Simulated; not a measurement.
Relaxed structure of CH3I on the (111) surface of Ge, one molecule per 56.3 Å² (the molecule's atoms stand last):

```xyz
21
Lattice="8.0601 0.0000 0.0000 -4.0301 6.9803 0.0000 0.0000 0.0000 23.9215" Properties=species:S:1:pos:R:3 pbc="T T T"
Ge    4.0301    2.3268    8.0000
Ge    2.0150    5.8169    8.0000
Ge    0.0000    2.3268    8.0000
Ge   -2.0150    5.8169    8.0000
Ge    2.0150    3.4901    8.8226
Ge    4.0301    0.0000    8.8226
Ge   -2.0150    3.4901    8.8226
Ge    0.0000    0.0000    8.8226
Ge   -1.9377    3.4449   11.4071
Ge    0.0160   -0.0975   11.4005
Ge    2.1025    3.5060   11.4226
Ge    4.1717   -0.0814   11.4224
Ge    4.1303    4.5949   12.2895
Ge    6.1346    1.1373   12.2560
Ge    0.0623    4.5917   12.2597
Ge    2.0845    1.1058   11.9676
C     3.7795    1.9310   15.2978
I     1.8753    0.9300   15.2699
H     4.4850    1.2888   14.7622
H     3.6462    2.8859   14.7804
H     4.0610    2.0675   16.3438
```

The calculation used DFT PBE+D3(BJ), scalar-relativistic, plane waves, PAW. Settings: cutoff 420 eV, Γ-centred mesh 3×3×1 on the computed 21-atom cell, Gaussian smearing of 0.10 eV; no spin polarisation. A dipole correction removes the field between periodic images along c.

The slab and the molecular layer are also computed alone at these places.

Q: How does the adsorption energy per molecule split into interaction and deformation?

A: E_ads = -0.421 eV: interaction of the rigid parts -0.441 eV, deformation of the slab +0.037 eV, deformation of the molecule with its lateral interactions -0.017 eV.

Q: How much charge moves across the plane at z = 13.53 Å, midway between slab and molecule?

A: About 0.05 electrons a cell move down to the slab; half the integral of |Δρ| is 0.25 e.

Q: How does the density difference (whole less rigid parts, positive where electrons gather), summed over the plane, run along c?

A: (z (Å), Δρ (e/Å)): (6.13, 0.000), (6.28, 0.000), (6.43, 0.000), (6.73, 0.000), (6.88, -0.001), (7.03, -0.001), (7.18, -0.002), (7.48, -0.004), (7.62, -0.004), (7.77, -0.003), (7.92, 0.000), (8.22, 0.006), (8.37, 0.008), (8.52, 0.009), (8.67, 0.011), (8.82, 0.013), (9.12, 0.009), (9.27, 0.006), (9.42, 0.005), (9.57, 0.005), (9.87, 0.006), (10.02, 0.004), (10.17, 0.000), (10.32, -0.006), (10.62, -0.021), (10.76, -0.029), (10.91, -0.032), (11.06, -0.027), (11.21, -0.013), (11.51, 0.025), (11.66, 0.033), (11.81, 0.035), (11.96, 0.037), (12.26, 0.019), (12.41, -0.005), (12.56, -0.022), (12.71, -0.021), (13.01, 0.027), (13.16, 0.054), (13.31, 0.074), (13.46, 0.084), (13.75, 0.069), (13.90, 0.047), (14.05, 0.018), (14.20, -0.013), (14.35, -0.043), (14.65, -0.063), (14.80, -0.049), (14.95, -0.023), (15.10, 0.000), (15.40, 0.002), (15.55, -0.009), (15.70, -0.018), (15.85, -0.027), (16.15, -0.043), (16.30, -0.042), (16.45, -0.035), (16.60, -0.028), (16.75, -0.020), (17.04, -0.010), (17.19, -0.007), (17.34, -0.004), (17.49, -0.003), (17.79, -0.001), (17.94, -0.001), (18.09, 0.000), (18.24, 0.000), (18.54, 0.000), (18.69, 0.000), (18.84, 0.000)

Wall-clock times, where recorded: PBE+D3(BJ) cell relaxation (2 atoms), 4.9 s; PBE+D3(BJ) single point (3 runs, 5 to 21 atoms), 5 to 29 s each; PBE+D3(BJ) relaxation (5 runs, 5 to 21 atoms), 12 s to 7 min each. They ran on 4 threads of various Arm Neoverse and Intel Xeon processors. Launch command of the longest: `dft run input.yaml --threads 4 --pin off --max-ram 10240MiB --backend cpu --events-out ev --progress --plain --runs-dir out`. This isn't a like-for-like benchmark. The hosts were shared, and the program was a development build.
